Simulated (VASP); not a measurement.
# MoH (P6_3/mmc) in VASP: single point with PBEsol

Aim: the single point of MoH with PBEsol.

Everything below comes from runs of VASP 6.6.1. Logs are shortened: lines on timing, memory, paths and dates and some standing lists are left out, and cuts for length are marked.

## 1. Starting point

Symmetry: P6_3/mmc, No. 194, hexagonal system. Conventional cell: a = 2.929 Å, b = 2.929 Å, c = 5.140 Å, α = 90.00°, β = 90.00°, γ = 120.00°. H (site symmetry -6m2) is surrounded by 6 Mo at 2.12 Å. Mo (site symmetry -3m) is surrounded by 6 H at 2.12 Å.

The cell comes from a database or a generator and needn't be the stable form of this composition.

## 2. Single point, PBEsol

Contents of INCAR:

```
PREC     = Accurate       # precision mode
ENCUT    = 520            # plane-wave cutoff, eV
EDIFF    = 1E-6           # SCF threshold, eV
ISMEAR   = 1              # smearing method
SIGMA    = 0.1            # smearing width, eV
LREAL    = False          # projectors in reciprocal space
LASPH    = True           # aspherical terms in the spheres
NELM     = 60             # most SCF steps
ALGO     = Normal         # electronic algorithm
ISIF     = 2              # what is computed and relaxed
LWAVE    = False          # write WAVECAR
LCHARG   = False          # write CHGCAR
GGA      = PS             # functional
NBANDS   = 23             # bands
```

Contents of KPOINTS:

```
Automatic mesh
0
Gamma
  9 9 5
```

Contents of POSCAR:

```
MoH
1.0
    2.9289780000      0.0000000000      0.0000000000
   -1.4644890000      2.5365690000      0.0000000000
    0.0000000000      0.0000000000      5.1397760000
H Mo
2 2
Direct
    0.3333333333      0.6666666667      0.2500000000
    0.6666666667      0.3333333333      0.7500000000
    0.0000000000      0.0000000000      0.0000000000
    0.0000000000      0.0000000000      0.5000000000
```

Potentials or basis: VASP PAW PBE potentials, release 64 (H, Mo_sv).

Launch:

```sh
cat potpaw_PBE.64/H/POTCAR potpaw_PBE.64/Mo_sv/POTCAR > POTCAR
mpirun -np 1 vasp_std > vasp.out
```

OUTCAR:

```text
PREC = Accurate
   ENCUT = 520
   EDIFF = 1E-6
   ISMEAR = 1
   LREAL = False
   LASPH = True
   NELM = 60
   ISIF = 2
   GGA = PS

 ion  position               nearest neighbor table
   1  0.333  0.667  0.250-   3 2.12   4 2.12   3 2.12   4 2.12   3 2.12   4 2.12
   2  0.667  0.333  0.750-   3 2.12   4 2.12   3 2.12   4 2.12   3 2.12   4 2.12
   3  0.000  0.000  0.000-   1 2.12   2 2.12   2 2.12   1 2.12   2 2.12   1 2.12   4 2.57   4 2.57

   4  0.000  0.000  0.500-   1 2.12   2 2.12   2 2.12   1 2.12   2 2.12   1 2.12   3 2.57   3 2.57

  LATTYP: Found a hexagonal cell.
 ALAT       =     2.9289780000
 C/A-ratio  =     1.7548018456

  Lattice vectors:

 A1 = (   2.9289780000,   0.0000000000,   0.0000000000)
 A2 = (  -1.4644890000,   2.5365690000,   0.0000000000)
 A3 = (   0.0000000000,   0.0000000000,   5.1397760000)

Analysis of symmetry for initial positions (statically):
=====================================================================
 Subroutine PRICEL returns:
 Original cell was already a primitive cell.

 Routine SETGRP: Setting up the symmetry group for a
 hexagonal supercell.

 Subroutine GETGRP returns: Found 24 space group operations
 (whereof 12 operations were pure point group operations)
 out of a pool of 24 trial point group operations.

The static configuration has the point symmetry D_3d.
 The point group associated with its full space group is D_6h.

Analysis of symmetry for dynamics (positions and initial velocities):
=====================================================================
 Subroutine PRICEL returns:
 Original cell was already a primitive cell.

 Routine SETGRP: Setting up the symmetry group for a
 hexagonal supercell.

 Subroutine GETGRP returns: Found 24 space group operations
 (whereof 12 operations were pure point group operations)
 out of a pool of 24 trial point group operations.

The dynamic configuration has the point symmetry D_3d.
 The point group associated with its full space group is D_6h.

 Subroutine INISYM returns: Found 24 space group operations
 (whereof 12 operations are pure point group operations),
 and found     1 'primitive' translations

----------------------------------------------------------------------------------------

                                     Primitive cell

  volume of cell :      38.1862

[... 92 lines left out ...]
   EDIFF  = 0.1E-05   stopping-criterion for ELM
   LREAL  =      F    real-space projection
   EDIFFG = 0.1E-04   stopping-criterion for IOM
   NSW    =      0    number of steps for IOM
   IBRION =     -1    ionic relax: 0-MD 1-quasi-New 2-CG
   NFREE  =      0    steps in history (QN), initial steepest desc. (CG)
   ISIF   =      2    stress and relaxation
   ISYM   =      2    0-nonsym 1-usesym 2-fastsym
   POTIM  = 0.5000    time-step for ionic-motion
   TEBEG  =    0.0;   TEEND  =   0.0 temperature during run
   PSTRESS=    0.0 pullay stress
   NELECT =      30.0000    total number of electrons
   NUPDOWN=      -1.0000    fix difference up-down
   EMIN   =  10.00;   EMAX   =-10.00  energy-range for DOS
   EFERMI =   0.00;   METHOD = LEGACY
   ISMEAR =     1;   SIGMA  =   0.10  broadening in eV -4-tet -1-fermi 0-gaus
   EFERMI_NEDOS =   21; number of points for ismear=-14 and -15
   IALGO  =     38    algorithm
   IMIX   =      4    mixing-type and parameters
     AMIX     =   0.40;   BMIX     =  1.00
     AMIX_MAG =   1.60;   BMIX_MAG =  1.00
  volume/ion in A,a.u.               =       9.55        64.42
  Fermi-wavevector in a.u.,A,eV,Ry     =   1.510589  2.854599 31.046841  2.281878
  Thomas-Fermi vector in A             =   2.620759
   LORBIT       =      0    0 simple, 1 ext, 2 COOP (PROOUT), +10 PAW based schemes
   GGA     = PS    functional components
   LHFCALC =     F    Hartree Fock is set to
   AEXX    =    0.0000 exact exchange contribution
   IVDW    =     0    specifies the selected vdW correction
   LEPSILON=     F    determine dielectric tensor
   LRPA    =     F    only Hartree local field effects (RPA)
 non-spin polarized calculation
 Methfessel and Paxton  Order N= 1 SIGMA  =   0.10
  energy-cutoff  :      520.00
  volume of cell :       38.19
 maximum number of plane-waves:      1051
 NGX is ok and might be reduce to    24
   NGX = 11   NGY = 11   NGZ = 19

 number of electron      29.9999997 magnetization

 Free energy of the ion-electron system (eV)
  ---------------------------------------------------
  ext. energy  EPLUGINS =         0.00000000
  ---------------------------------------------------
  free energy    TOTEN  =       -28.44778913 eV

  energy without entropy =      -28.44820339  energy(sigma->0) =      -28.44792722

 E-fermi :  10.9495     XC(G=0): -12.9079

 val. band max:       10.9234086208   @ k =   0.1111   0.1111   0.4000
 cond. band min:      10.9715820909   @ k =   0.1111   0.1111   0.4000
 fundamental gap:      0.0481734701
 Fermi energy:        10.9494793616

 k-point     1 :       0.0000    0.0000    0.0000
  band No.  band energies     occupation
      1     -50.2634      2.00000
      2     -50.0332      2.00000
      3     -25.2892      2.00000
      4     -23.9291      2.00000
      5     -23.9291      2.00000
      6     -23.7587      2.00000
[... 613 lines left out ...]
     22      18.0089      0.00000
     23      20.0542      0.00000

 [... further k-points ...]

------------------------ aborting loop because EDIFF is reached ----------------------------------------

  FORCE on cell =-STRESS in cart. coord.  units (eV):
  Direction    XX          YY          ZZ          XY          YZ          ZX
  --------------------------------------------------------------------------------------
  -------------------------------------------------------------------------------------
  Total       -1.6760528     -1.6760524     -3.5060736      0.0000000      0.0000000      0.0000000
  in kB      -70.3220143    -70.3219946   -147.1040478      0.0000000      0.0000000      0.0000000
  external PRESSURE =     -95.9160189 kB  Pullay stress =       0.0000000 kB

 VOLUME and BASIS-vectors are now :
 -----------------------------------------------------------------------------
  energy-cutoff  :      520.00
  volume of cell :       38.19
      direct lattice vectors                 reciprocal lattice vectors
     2.928978000  0.000000000  0.000000000     0.341416016  0.197116656  0.000000000
    -1.464489000  2.536569000  0.000000000     0.000000000  0.394233313  0.000000000
     0.000000000  0.000000000  5.139776000     0.000000000  0.000000000  0.194561008

 POSITION                                       TOTAL-FORCE (eV/Angst)
 -----------------------------------------------------------------------------------
     -0.00000      1.69105      1.28494         0.000000      0.000000      0.000000
      1.46449      0.84552      3.85483        -0.000000     -0.000000      0.000000
      0.00000      0.00000      0.00000        -0.000000      0.000000      0.000000
      0.00000      0.00000      2.56989        -0.000000      0.000000      0.000000
 -----------------------------------------------------------------------------------
    total drift:                               -0.000000      0.000000     -0.000000

  FREE ENERGIE OF THE ION-ELECTRON SYSTEM (eV)
  ---------------------------------------------------
  free  energy   TOTEN  =       -28.4477891281 eV

  energy  without entropy=      -28.4482033915  energy(sigma->0) =      -28.44792722
```

OSZICAR:

```text
N       E                     dE             d eps       ncg     rms          rms(c)
DAV:   1     0.269112397980E+03    0.26911E+03   -0.17363E+04  1656   0.133E+03
DAV:   2    -0.243959914850E+02   -0.29351E+03   -0.28327E+03  1964   0.407E+02
DAV:   3    -0.298810186451E+02   -0.54850E+01   -0.53893E+01  1859   0.569E+01
DAV:   4    -0.299077358943E+02   -0.26717E-01   -0.26572E-01  1859   0.422E+00
DAV:   5    -0.299079395096E+02   -0.20362E-03   -0.20361E-03  1887   0.346E-01    0.227E+01
DAV:   6    -0.285450848112E+02    0.13629E+01   -0.26078E+00  1712   0.128E+01    0.676E+00
DAV:   7    -0.284540741729E+02    0.91011E-01   -0.31076E-01  1903   0.372E+00    0.150E+00
DAV:   8    -0.284477843075E+02    0.62899E-02   -0.13730E-02  1691   0.113E+00    0.116E-01
DAV:   9    -0.284477881662E+02   -0.38587E-05   -0.18706E-04  1908   0.122E-01    0.455E-02
DAV:  10    -0.284477884009E+02   -0.23469E-06   -0.32305E-05  1747   0.447E-02    0.138E-02
DAV:  11    -0.284477891281E+02   -0.72714E-06   -0.13525E-06  1464   0.743E-03
   1 F= -.28447789E+02 E0= -.28447927E+02  d E =0.414263E-03
```

stdout:

```text
POSCAR found type information on POSCAR H Mo
 POSCAR found :  2 types and       4 ions
 scaLAPACK will be used
 -----------------------------------------------------------------------------
|                                                                             |
|                                                                             |
|     You enforced a specific xc type in the INCAR file but a different       |
|     I HOPE YOU KNOW WHAT YOU ARE DOING!                                     |
|                                                                             |
 -----------------------------------------------------------------------------

 LDA part: xc-table for (Slater+PW92), standard interpolation
 POSCAR, INCAR and KPOINTS ok, starting setup
 FFT: planning ... GRIDC
 FFT: planning ... GRID_SOFT
 FFT: planning ... GRID
 WAVECAR not read
 entering main loop
```

Wall time 20 s (1 thread of Intel Xeon 6975P-C (Granite Rapids), shared host); peak memory 0.17 GiB.

What came out:

| Item | Value |
| --- | --- |
| Free energy | -28.4478 eV |
| Pressure | -9.6 GPa |
| Band gap on the k mesh | none (metal or under the smearing width) |

Stress tensor (GPa, compression positive):
```
 -7.03   0.00   0.00
  0.00  -7.03   0.00
  0.00   0.00 -14.71
```

Levels at points of the mesh, in eV from the Fermi level:
```tsv
k point	band 13	band 14	band 15	band 16	band 17	band 18
(0.00, 0.00, 0.00)	-1.61	-1.61	-0.67	-0.67	-0.48	-0.48
```

Caveat: the PAW data sets were made with another functional, which shifts forces and pressure a little.
